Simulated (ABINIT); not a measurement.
# ZnGeAs2 (I-42d) in ABINIT: tuning solver

Aim: find the choice of solver that runs ZnGeAs2 fastest, at PBE. This setting moves, with any that are tied to it; all else stays.

Program: ABINIT 10.8.3 (patched build). These are calculated values, not measurements. Logs are shortened: lines on timing, memory, paths and dates and some standing lists are left out, and cuts for length are marked. The log counts tension as positive stress, the text compression.

## (1) The structure

It takes space group I-42d (No. 122, tetragonal). The conventional cell has a = 5.670 Å, b = 5.670 Å, c = 11.150 Å, α = 90.00°, β = 90.00°, γ = 90.00°. As (site symmetry 2) has 2 Ge at 2.40 Å and 2 Zn at 2.49 Å as nearest neighbours. Around Ge (site symmetry -4) lie 4 As at 2.40 Å. Zn (site symmetry -4) has 4 As at 2.49 Å as nearest neighbours.

## (2) With solver band-by-band conjugate gradients

Input file run.abi:

```
pp_dirpath "./"
pseudos "As.GGA_PBE-JTH.xml, Ge.GGA_PBE-JTH.xml, Zn.GGA_PBE-JTH.xml"

acell 12.9766648144 12.9766648144 12.9766648144
rprim
    -0.4128467245     0.4128467245     0.8118590790
     0.4128467245    -0.4128467245     0.8118590790
     0.4128467245     0.4128467245    -0.8118590790
ntypat 3
znucl 33 32 30
natom 8
typat 1 1 1 1 2 2 3 3
xred
     0.1390000000     0.6250000000     0.0140000000
     0.8750000000     0.8610000000     0.4860000000
     0.6110000000     0.1250000000     0.9860000000
     0.3750000000     0.3890000000     0.5140000000
     0.2500000000     0.7500000000     0.5000000000
     0.5000000000     0.5000000000     0.0000000000
     0.7500000000     0.2500000000     0.5000000000
     0.0000000000     0.0000000000     0.0000000000

ecut 598.650497 eV
pawecutdg 44.0
pawxcdev 0

kptopt 1
ngkpt 4 4 4
nshiftk 1
shiftk 0.0 0.0 0.0

ixc 11

nband 68
occopt 3
tsmear 0.1 eV

nstep 100
tolvrs 1.0e-9

iomode 3
prtwf 0
prtden 0
prteig 0
prtebands 0
enunit 1
```

Potentials or basis: JTH PAW PBE v2.0.

Started as:

```console
$ mpirun --bind-to none -np 8 abinit run.abi > log 2>&1
```

Wall time 2.7 min (8 MPI ranks of Arm Neoverse N1, host not shared); peak memory 2 GiB.

The run converged. Its results:

| Item | Value |
| --- | --- |
| Free energy | -21096.9993 eV |
| Pressure | 3.5 GPa |
| Largest force | 0.899 eV/Å |
| Band gap on the k mesh | 0.31 eV, direct |
| Valence electrons inside the program's atomic spheres | As 12.70; Ge 12.40; Zn 10.78 |

## (3) With solver LOBPCG

run.abi: that of step 2 with these lines changed.

```diff
@@ -39,2 +39,3 @@
 tolvrs 1.0e-9
+wfoptalg 114
```

Potentials or basis: JTH PAW PBE v2.0.

Started as:

```console
$ mpirun --bind-to none -np 8 abinit run.abi > log 2>&1
```

It took 2.9 min on 8 MPI ranks of Arm Neoverse N1, host not shared; peak memory 2.1 GiB.

The run converged. Its results:

| Quantity | Value |
| --- | --- |
| Free energy | -21096.9993 eV |
| Pressure | 3.5 GPa |
| Largest force | 0.899 eV/Å |
| Band gap on the k mesh | 0.31 eV, direct |
| Valence electrons inside the program's atomic spheres | As 12.70; Ge 12.40; Zn 10.78 |

## (4) With solver Chebyshev filtering

run.abi: that of step 3 with these lines changed.

```diff
@@ -33,3 +33,3 @@
 
-nband 68
+nband 72
 occopt 3
@@ -39,3 +39,4 @@
 tolvrs 1.0e-9
-wfoptalg 114
+nline 6
+wfoptalg 111
```

Started as:

```console
$ mpirun --bind-to none -np 8 abinit run.abi > log 2>&1
```

Wall time 2.8 min (8 MPI ranks of Arm Neoverse N1, host not shared); peak memory 2.3 GiB.

Results (log left out):

| Quantity | Value |
| --- | --- |
| Free energy | -21096.9993 eV |
| Pressure | 3.5 GPa |
| Largest force | 0.899 eV/Å |
| Band gap on the k mesh | 0.31 eV, direct |
| Valence electrons inside the program's atomic spheres | As 12.70; Ge 12.40; Zn 10.78 |

## (5) With solver RMM-DIIS after 4 steps

run.abi: that of step 4 with these lines changed.

```diff
@@ -33,3 +33,3 @@
 
-nband 72
+nband 68
 occopt 3
@@ -39,4 +39,3 @@
 tolvrs 1.0e-9
-nline 6
-wfoptalg 111
+rmm_diis 1
```

Started as:

```console
$ mpirun --bind-to none -np 8 abinit run.abi > log 2>&1
```

It took 14 min on 8 MPI ranks of Arm Neoverse N1, host not shared; peak memory 2.1 GiB.

The calculation stopped without meeting its thresholds.

## (6) With solver conjugate gradients, no time-reversal storage

run.abi: that of step 5 with these lines changed.

```diff
@@ -30,2 +30,3 @@
 shiftk 0.0 0.0 0.0
+istwfk *1
 
@@ -39,3 +40,2 @@
 tolvrs 1.0e-9
-rmm_diis 1
```

Potentials or basis: JTH PAW PBE v2.0.

Started as:

```console
$ mpirun --bind-to none -np 8 abinit run.abi > log 2>&1
```

run.abo:

```text
.Version 10.8.3 of ABINIT
 Symmetries : space group I-4 2 d (#122); Bravais tI (body-center tetrag.)
================================================================================
 Values of the parameters that define the memory need of the present run
     intxc =       0    ionmov =       0      iscf =      17    lmnmax =      18
     lnmax =       6     mgfft =      60  mpssoang =       3    mqgrid =    3001
     natom =       8  nloc_mem =       2    nspden =       1   nspinor =       1
    nsppol =       1      nsym =       8    n1xccc =       1    ntypat =       3
    occopt =       3   xclevel =       2
       mpw =        5985          nfft =      216000          nkpt =          13
Pmy_natom=         1
 PAW method is used; the additional fine FFT grid is defined by:
   mgfftf=        80    nfftf =    512000
================================================================================
================================================================================

--------------------------------------------------------------------------------
------------- Echo of variables that govern the present computation ------------
--------------------------------------------------------------------------------
 -outvars: echo values of preprocessed input variables --------
            acell      1.2976664814E+01  1.2976664814E+01  1.2976664814E+01 Bohr
              amu      7.49215900E+01  7.26100000E+01  6.53900000E+01
             ecut      2.20000000E+01 Hartree
           enunit           1
              ixc          11
         kptrlatt        4    0    0      0    4    0      0    0    4
          kptrlen      4.28589885E+01
            natom           8
            nband          68
            ngfft          60      60      60
          ngfftdg          80      80      80
             nkpt          13
            nstep         100
             nsym           8
           ntypat           3
           occopt           3
        pawecutdg      4.40000000E+01 Hartree
         pawxcdev           0
           prtden           0
        prtebands           0
           prteig           0
            prtwf           0
            rprim     -4.1284672450E-01  4.1284672450E-01  8.1185907900E-01
                       4.1284672450E-01 -4.1284672450E-01  8.1185907900E-01
                       4.1284672450E-01  4.1284672450E-01 -8.1185907900E-01
          spgroup         122
           tolvrs      1.00000000E-09
           tsmear      3.67493222E-03 Hartree
            typat      1  1  1  1  2  2  3  3
           useylm           1
           xangst      1.4174999991E+00 -1.3381199992E+00  4.1812499971E+00
                       1.3381199992E+00  1.4174999991E+00  6.9687499952E+00
                       1.4174999991E+00  4.1731199974E+00 -1.3937499990E+00
                       1.4968799991E+00  1.4174999991E+00  1.3937499990E+00
                       2.8349999982E+00  2.3500188930E-16  2.7874999981E+00
                      -5.5859594820E-17  9.9395956500E-17  5.5749999962E+00
                       0.0000000000E+00  2.8349999982E+00  2.7874999981E+00
                       0.0000000000E+00  0.0000000000E+00  0.0000000000E+00
            xcart      2.6786867818E+00 -2.5286803220E+00  7.9014173585E+00
                       2.5286803220E+00  2.6786867818E+00  1.3169028931E+01
                       2.6786867818E+00  7.8860538856E+00 -2.6338057862E+00
                       2.8286932416E+00  2.6786867818E+00  2.6338057862E+00
                       5.3573735636E+00  4.4408920985E-16  5.2676115724E+00
                      -1.0555933571E-16  1.8783113581E-16  1.0535223145E+01
                       0.0000000000E+00  5.3573735636E+00  5.2676115724E+00
                       0.0000000000E+00  0.0000000000E+00  0.0000000000E+00
             xred      1.3900000000E-01  6.2500000000E-01  1.4000000000E-02
                       8.7500000000E-01  8.6100000000E-01  4.8600000000E-01
                       6.1100000000E-01  1.2500000000E-01  9.8600000000E-01
                       3.7500000000E-01  3.8900000000E-01  5.1400000000E-01
[... 207 lines left out ...]
    2      0.89891684705073    -0.00000000000000    -0.00000000000000
    3      0.00000000000000     0.89891684705073    -0.00000000000000
    4     -0.89891684705073    -0.00000000000000    -0.00000000000000
    5     -0.00000000000000    -0.00000000000000     0.00000000000000
    6     -0.00000000000000    -0.00000000000000     0.00000000000000
    7     -0.00000000000000    -0.00000000000000     0.00000000000000
    8     -0.00000000000000    -0.00000000000000     0.00000000000000
 frms,max,avg= 3.6698127E-01 8.9891685E-01   0.000E+00  0.000E+00  0.000E+00 e/A
 length scales= 12.976664814400 12.976664814400 12.976664814400 bohr
              =  6.866955288649  6.866955288649  6.866955288649 angstroms
 Fermi (or HOMO) energy (eV) =   5.95499   Average Vxc (eV)=  -9.16351
 Eigenvalues (   eV  ) for nkpt=  13  k points:
 kpt#   1, nband= 68, wtk=  0.01563, kpt=  0.0000  0.0000  0.0000 (reduced coord)
 -29.64856  -29.64837  -29.64817  -29.64817  -29.64797  -29.64784  -29.64665  -29.64665
 -29.58356  -29.58284  -29.58260  -29.58260  -29.55143  -29.55091  -29.54979  -29.54979
 -29.53758  -29.53750  -29.53750  -29.53743  -19.22333  -19.22291  -19.22291  -19.21765
 -19.21219  -19.21219  -19.19429  -19.19276  -19.18899  -19.18655   -7.64058   -5.00863
  -4.98668   -4.98668   -3.68985   -1.23597   -1.20301   -1.17069   -1.17069   -1.13239
  -1.06800   -1.06013   -0.97301   -0.96203   -0.96203   -0.96127    0.93146    1.54874
   1.54874    1.82544    2.20599    3.34585    3.34585    5.67297    5.67297    5.74595
   6.06048    7.06122    7.39036    8.72171    8.72171    9.02504   10.20787   10.44634
  10.58316   10.58316   11.63463   11.65034
 prteigrs : prtvol=0 or 1, do not print more k-points.

--- !EnergyTerms
iteration_state     : {dtset: 1, }
comment             : Components of total free energy in Hartree
kinetic             :  4.19167332663591E+01
hartree             :  2.27144041334392E+02
xc                  : -1.67220628092404E+01
Ewald energy        : -3.97282882506033E+02
psp_core            :  1.39601512479812E+01
local_psp           : -6.64803091479645E+02
PAW spherical_terms :  2.04868780274632E+01
internal            : -7.75300232918724E+02
'-kT*entropy'       : -2.06057292425774E-04
total_energy        : -7.75300438976016E+02
total_energy_eV     : -2.10969997016550E+04
...

--- !EnergyTermsDC
iteration_state     : {dtset: 1, }
comment             : '"Double-counting" decomposition of free energy'
band_energy         : -5.82343912184671E+01
Ewald energy        : -3.97282882506033E+02
psp_core            :  1.39601512479812E+01
xc_dc               : -2.22676117119192E+02
PAW spherical_terms : -1.11066979848352E+02
internal            : -7.75300219444063E+02
'-kT*entropy'       : -2.06057292425774E-04
total_energy_dc     : -7.75300425501355E+02
total_energy_dc_eV  : -2.10969993349908E+04
...

--- !EnergyTermsWithPAWCore
iteration_state     : {dtset: 1, }
comment             : 'Components of total free energy, including PAW core contributions'
Total energy        : -1.68340651397029E+04
Total energy DC     : -1.68340651262282E+04
Total energy (eV)   : -4.58078248606460E+05
Total energy DC (eV): -4.58078248239796E+05
...

 Cartesian components of stress tensor (hartree/bohr^3)
  sigma(1 1)= -1.23145177E-04  sigma(3 2)=  0.00000000E+00
  sigma(2 2)= -1.23145177E-04  sigma(3 1)=  0.00000000E+00
  sigma(3 3)= -1.11464401E-04  sigma(2 1)=  0.00000000E+00

-Cartesian components of stress tensor (GPa)         [Pressure=  3.5085E+00 GPa]
- sigma(1 1)= -3.62305618E+00  sigma(3 2)=  0.00000000E+00
- sigma(2 2)= -3.62305618E+00  sigma(3 1)=  0.00000000E+00
- sigma(3 3)= -3.27939589E+00  sigma(2 1)=  0.00000000E+00

== END DATASET(S) ==============================================================
================================================================================

 -outvars: echo values of variables after computation  --------
            acell      1.2976664814E+01  1.2976664814E+01  1.2976664814E+01 Bohr
           etotal     -7.7530042550E+02
            fcart      1.0833342678E-18 -1.7481149447E-02  1.2768543777E-18
                       1.7481149447E-02 -8.9932859404E-19 -7.7126850834E-19
                       1.9465936156E-18  1.7481149447E-02 -2.9701428354E-19
                      -1.7481149447E-02 -1.7625879419E-18 -4.3352830066E-19
                      -8.6736171347E-19 -2.4383698734E-19  5.6239185558E-20
                      -8.6736173322E-19 -2.4383701987E-19  5.6239173165E-20
                      -8.6736174287E-19 -2.4383700057E-19  5.6239178071E-20
                      -8.6736174287E-19 -2.4383700057E-19  5.6239178074E-20
            rprim     -4.1284672450E-01  4.1284672450E-01  8.1185907900E-01
                       4.1284672450E-01 -4.1284672450E-01  8.1185907900E-01
                       4.1284672450E-01  4.1284672450E-01 -8.1185907900E-01
           strten     -1.2314517671E-04 -1.2314517671E-04 -1.1146440072E-04
                       0.0000000000E+00  0.0000000000E+00  0.0000000000E+00
           xangst      1.4174999991E+00 -1.3381199992E+00  4.1812499971E+00
                       1.3381199992E+00  1.4174999991E+00  6.9687499952E+00
                       1.4174999991E+00  4.1731199974E+00 -1.3937499990E+00
                       1.4968799991E+00  1.4174999991E+00  1.3937499990E+00
                       2.8349999982E+00  2.3500188930E-16  2.7874999981E+00
                      -5.5859594820E-17  9.9395956500E-17  5.5749999962E+00
                       0.0000000000E+00  2.8349999982E+00  2.7874999981E+00
                       0.0000000000E+00  0.0000000000E+00  0.0000000000E+00
             xred      1.3900000000E-01  6.2500000000E-01  1.4000000000E-02
                       8.7500000000E-01  8.6100000000E-01  4.8600000000E-01
                       6.1100000000E-01  1.2500000000E-01  9.8600000000E-01
                       3.7500000000E-01  3.8900000000E-01  5.1400000000E-01
                       2.5000000000E-01  7.5000000000E-01  5.0000000000E-01
                       5.0000000000E-01  5.0000000000E-01  7.6783706715E-18
                       7.5000000000E-01  2.5000000000E-01  5.0000000000E-01
                       0.0000000000E+00  0.0000000000E+00  0.0000000000E+00
 Calculation completed.
```

It took 3.1 min on 8 MPI ranks of Arm Neoverse N1, host not shared; peak memory 2 GiB.

What came out:

```
Free energy                                           : -21096.9993 eV
Pressure                                              : 3.5 GPa
Largest force                                         : 0.899 eV/Å
Band gap on the k mesh                                : 0.31 eV, direct
Valence electrons inside the program's atomic spheres : As 12.70; Ge 12.40; Zn 10.78
```

## (7) Result

```csv
solver,energy less the last converged row (meV/atom),SCF cycles,wall time (s)
band-by-band conjugate gradients,0.00,18,160
LOBPCG,0.00,12,170
Chebyshev filtering,0.00,19,170
RMM-DIIS after 4 steps,not converged,-,-
"conjugate gradients, no time-reversal storage",0.00,21,180
```

All choices that converged lie within noise of each other. These are single runs, one after another on one machine, so differences under about a fifth mean little.
